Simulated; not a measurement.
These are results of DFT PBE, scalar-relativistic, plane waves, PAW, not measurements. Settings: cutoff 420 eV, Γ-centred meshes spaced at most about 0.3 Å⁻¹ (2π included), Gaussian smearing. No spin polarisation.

All energies are static (0 K, no zero-point motion).

Two relaxed structures of SiO₂:

A.

```
Si O
1.0
     5.27603    0.00000    0.00000
    -2.63802    4.56918    0.00000
     0.00000    0.00000    8.61172
Si O
4 8
Direct
  0.33333 0.66667 0.06244
  0.66667 0.33333 0.56244
  0.33333 0.66667 0.43756
  0.66667 0.33333 0.93756
  0.33333 0.66667 0.25000
  0.66667 0.33333 0.75000
  0.50000 0.00000 0.00000
  0.50000 0.50000 0.50000
  0.00000 0.50000 0.00000
  0.50000 0.00000 0.50000
  0.50000 0.50000 0.00000
  0.00000 0.50000 0.50000
```

B.

```
Si O
1.0
     5.09930    0.00000    0.00000
    -2.54965    4.41613    0.00000
     0.00000    0.00000    8.62857
Si O
4 8
Direct
  0.66667 0.33333 0.93720
  0.66667 0.33333 0.56280
  0.33333 0.66667 0.06280
  0.33333 0.66667 0.43720
  0.00000 0.41738 0.00000
  0.41738 0.41738 0.50000
  0.58262 0.00000 0.50000
  0.58262 0.58262 0.00000
  0.00000 0.58262 0.50000
  0.66667 0.33333 0.75000
  0.33333 0.66667 0.25000
  0.41738 0.00000 0.00000
```

Question: Which form is favoured at zero pressure, and by what margin per atom?

Answer: B is lower, by 10 meV/atom. A has space group P6_3/mmc (No. 194), 17.3 Å³/atom and a gap of 5.37 eV on its mesh; B has space group P6_322 (No. 182), 16.2 Å³/atom and a gap of 5.46 eV. Counting O atoms around Si (those within 1.25 times the shortest such distance or 1.15 times the sum of covalent radii), A and B both have Si 4. The denser one is the lower, and pressure would at first widen the difference. Origin: A, reached from a cell as deposited in COD; B, reached from a Materials Project cell. The lowest form computed isn't among them: it has space group I-42d (No. 122), 15.5 Å³/atom, is reached from a cell as deposited in COD and lies 6 meV/atom below the best shown. The higher one, A, is the form on record in the Crystallography Open Database, so temperature, pressure or the functional's error must bridge the margin.

Kohn–Sham gaps at this level usually fall short of measured ones. Some candidate types were left out of the draw beforehand, so a known form may be missing.

Both structures are tridymite-type frameworks of corner-sharing tetrahedra, and they differ mainly in how the tetrahedra are rotated. In A every Si–O–Si link is straight by symmetry; in B the basal oxygens move off the Si–Si lines, bending those links and contracting the layers while the c axis hardly changes. Bending is favoured because it gives the bridging oxygen more directional, lone-pair character, and it costs little because the tetrahedra stay nearly rigid. This accounts for B being both denser and lower in energy.

The straight links of A are best read as the average over tilted local configurations in hot tridymite, so its presence on record doesn't conflict with the static ordering. B still has straight links along c, which suggests that further tilting in a lower symmetry or a larger cell would gain more energy. The I-42d form, a tilted cristobalite-type framework, isn't the known ground state, which is quartz; either quartz was not in the comparison or PBE favours the more open framework, as it tends to do for silica.
